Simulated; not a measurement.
The following input was run with an electronic-structure code.

```yaml
crystal:
  lattice:
    - [4.0000272149, 0.0, 0.0]
    - [-2.0000136075, 3.4641251839, 0.0]
    - [0.0, 0.0, 6.9982454739]
  atoms:
    - { symbol: "Y", position: [0.3333333333, 0.6666666667, 0.2951694892] }
    - { symbol: "Y", position: [0.6666666667, 0.3333333333, 0.7048305108] }
    - { symbol: Se, position: [0.0, 0.0, 0.0] }
    - { symbol: O, position: [0.3333333333, 0.6666666667, 0.6312474762] }
    - { symbol: O, position: [0.6666666667, 0.3333333333, 0.3687525238] }
basis:
  ecutwfc: 500
kpoints:
  mp_grid: { grid: [9, 9, 4] }
hamiltonian:
  xc: r2scan
scf:
  occupations: { method: gaussian, width: 0.02 }
output:
  forces: true
  stress: true
  eigenvalues: true
  populations: true
```

It can be run as
```bash
dft run input.yaml --threads 1 --pin off --backend cpu --events-out ev --progress --plain --runs-dir out  # memory cap (--max-ram) not shown
```

Computed with an electronic-structure code, DFT r2SCAN, scalar-relativistic, plane waves, PAW.

Part of what the program printed, abridged:

```
Pseudopotentials: kind: paw
Pseudopotential: Y, paw, valence charge 11, recommended cutoff 500 eV (meta_gga)
Pseudopotential: Se, paw, valence charge 16, recommended cutoff 500 eV (meta_gga)
Pseudopotential: O, paw, valence charge 6, recommended cutoff 500 eV (meta_gga)
Functional definition: r2SCAN
Crystal: 5 atoms, lattice volume = 96.972 Å³
Basis set: ecut = 500 eV, 2467 PW (Γ), exchange–correlation on 120×120×216 points (64 copies of the dense FFT grid, shifted against one another)
Bands: 30, of which v1, the nominal top of the filled ones, is band 25 counted from 1 (24 counted from 0)
Symmetry: 12 space group operations
Space group: P-3m1 (ITA 164), of the structure as read, at distance tolerance 4.6e-5 Å
k-points: 43 of 324
Initial density: superposition of atomic densities (neutral atoms: chi_scale 0, normalization atom), corrected by the library's trained network
Initial wavefunctions: pseudopotential atomic-orbital guess
Functional: x = r2scan, c = r2scan; τ floored in thin density (d = 2e-4 eV/Å³)
SCF iter   1: F=—  HF=-14346.190023 eV  |F-HF|=—  |Δ(HF+E_count)|=         —  Δρ=8.83e-3  dr2=1.08e-1  dr2_τ=1.29e-1  ethr=1.77e-3  ⟨swp⟩=5.8  Hψ=5490  notcnv=0
SCF iter   2: F=—  HF=-14346.266547 eV  |F-HF|=—  |Δ(HF+E_count)|=   7.65e-2  Δρ=4.52e-3  dr2=1.26e-2  dr2_τ=3.04e-3  ethr=2.15e-4  ⟨swp⟩=2.2  Hψ=2333  notcnv=0  defer=43
SCF iter   3: F=—  HF=-14346.264796 eV  |F-HF|=—  |Δ(HF+E_count)|=   1.75e-3  Δρ=1.77e-3  dr2=2.72e-3  dr2_τ=1.94e-4  ethr=2.52e-5  ⟨swp⟩=3.1  Hψ=2198  notcnv=0  defer=43
SCF iter   4: F=—  HF=-14346.264552 eV  |F-HF|=—  |Δ(HF+E_count)|=   2.44e-4  Δρ=4.35e-4  dr2=1.12e-4  dr2_τ=1.56e-5  ethr=5.44e-6  ⟨swp⟩=2.0  Hψ=2104  notcnv=0  defer=43
SCF iter   5: F=—  HF=-14346.264587 eV  |F-HF|=—  |Δ(HF+E_count)|=   3.52e-5  Δρ=1.50e-4  dr2=2.35e-5  dr2_τ=2.14e-6  ethr=2.25e-7  ⟨swp⟩=2.0  Hψ=1749  notcnv=0  defer=43
SCF iter   6: F=—  HF=-14346.264583 eV  |F-HF|=—  |Δ(HF+E_count)|=   4.56e-6  Δρ=4.26e-5  dr2=1.96e-6  dr2_τ=1.03e-7  ethr=4.70e-8  ⟨swp⟩=2.0  Hψ=2330  notcnv=0  defer=43
SCF iter   7: F=—  HF=-14346.264583 eV  |F-HF|=—  |Δ(HF+E_count)|=   8.89e-8  Δρ=1.74e-5  dr2=3.59e-7  dr2_τ=2.14e-8  ethr=3.93e-9  ⟨swp⟩=3.0  Hψ=2312  notcnv=0  defer=43
SCF iter   8: F=-14346.264583 eV  HF=-14346.264583 eV  |F-HF|=5.37e-9  |Δ(HF+E_count)|=   3.02e-8  Δρ=3.28e-6  dr2=1.21e-8  dr2_τ=2.33e-10  ethr=2.00e-10  ⟨swp⟩=8.9  Hψ=4459  notcnv=0
SCF 1 converged in 8 iterations: F = -14346.264583 eV  dr2 = 1.21e-8
SCF converged after 8 iterations
Free energy (F): -14346.264583 eV
Harris-Foulkes:  -14346.264583 eV  (|F-HF|=5.37e-9)
Internal energy: -14346.264583 eV  (E = F + TS)
E sigma→0 (E₀):  -14346.264583 eV
Fermi energy:    9.783045 eV
--- Per-component energies (eV) ---
  E_band       = -627.227686
  E_kinetic    = 1074.573062
  E_local      = -4267.001020  (includes V_loc(G=0)·N_el)
  E_nonlocal   = -404.035721
  E_hartree    = 1826.985908
  E_xc         = -583.603713
  E_vxc        = -764.365676  (∫ρ·V_xc dr)
  E_paw        = -7926.410781  (= ΣΔE_a)
  E_vpaw       = 36.451041  (= ΣTr[D̂ρ^β])
  E_aug_tail   = 0.001814  (compensation charges beyond the density's cutoff)
  E_vtau       = 43.174051  (kinetic-family band-sum trace: ∫τ·v_τ [+ j·A + Jᵃ·Aᵃ] dr)
  E_ewald      = -4064.637573
  E_core_change = -2.136559  (= ΣΔE_core)
  E_smearing   =  0.000000  (= −TS)
--- Forces (eV/Å), atoms counted from 1 ---
  atom   1  Y      0.00000000     0.00000000    -0.03912392
  atom   2  Y      0.00000000     0.00000000     0.03912392
  atom   3  Se     0.00000000     0.00000000     0.00000000
  atom   4  O      0.00000000     0.00000000    -0.65838971
  atom   5  O      0.00000000     0.00000000     0.65838971
--- Stress (GPa, compression-positive) ---
      -11.263796       0.000000       0.000000
        0.000000     -11.263796       0.000000
        0.000000       0.000000     -10.398609
  P = ⅓ Tr σ = -10.9754 GPa (-109.754 kbar)
--- Band table (eV; the first three rows and the last of 43) ---
  k-point 0: bands = ["-38.0413", "-38.0352", "-38.0352", "-38.0032", "-38.0032", "-34.8287", "-34.7965", "-14.4739", "-14.0727", "-14.0727", "-14.0186", "-14.0186", "-14.0023", "-9.5635", "-9.5502", "-3.3521", "4.7418", "4.7418", "4.9316", "5.1546", "5.1546", "5.1620", "7.6682", "8.5589", "8.5589", "11.0778", "12.5501", "12.5501", "13.0926", "13.7413"]
  k-point 1: bands = ["-38.0413", "-38.0352", "-38.0352", "-38.0032", "-38.0032", "-34.8284", "-34.7969", "-14.4619", "-14.0725", "-14.0725", "-14.0188", "-14.0188", "-14.0181", "-9.5545", "-9.5477", "-3.3765", "4.7036", "4.7036", "4.7420", "5.1891", "5.1891", "5.6141", "7.2560", "8.5948", "8.5948", "11.4599", "12.6904", "12.6904", "13.0577", "13.4905"]
  k-point 2: bands = ["-38.0413", "-38.0352", "-38.0352", "-38.0032", "-38.0032", "-34.8280", "-34.7973", "-14.4491", "-14.0723", "-14.0723", "-14.0348", "-14.0190", "-14.0190", "-9.5512", "-9.5394", "-3.4008", "4.6624", "4.6705", "4.6705", "5.2183", "5.2183", "6.2736", "6.5518", "8.6322", "8.6322", "12.1436", "12.4668", "13.0076", "13.0076", "13.0724"]
  k-point 42: bands = ["-38.0411", "-38.0353", "-38.0353", "-38.0030", "-38.0030", "-34.7960", "-34.7960", "-14.5756", "-14.5756", "-14.2187", "-14.1360", "-14.0438", "-14.0438", "-9.0762", "-9.0762", "-2.9292", "4.6175", "4.6175", "4.7477", "5.6777", "5.6777", "6.3433", "6.4544", "7.1270", "7.1270", "11.4238", "12.1923", "13.3371", "13.3371", "14.1179"]
--- Löwdin populations: 5 sites ---
  site symbol q [e]
     0      Y      9.8609
     1      Y      9.8609
     2     Se     16.6069
     3      O      6.7630
     4      O      6.7630
  spilling = 0.002907 (of n_electrons = 50.000000)
```

The calculation finished and met its thresholds.

Cost: the r2SCAN single point behind this (5 atoms in its input) took 18 s (wall time) on one thread (processor not recorded). The program was a development build.
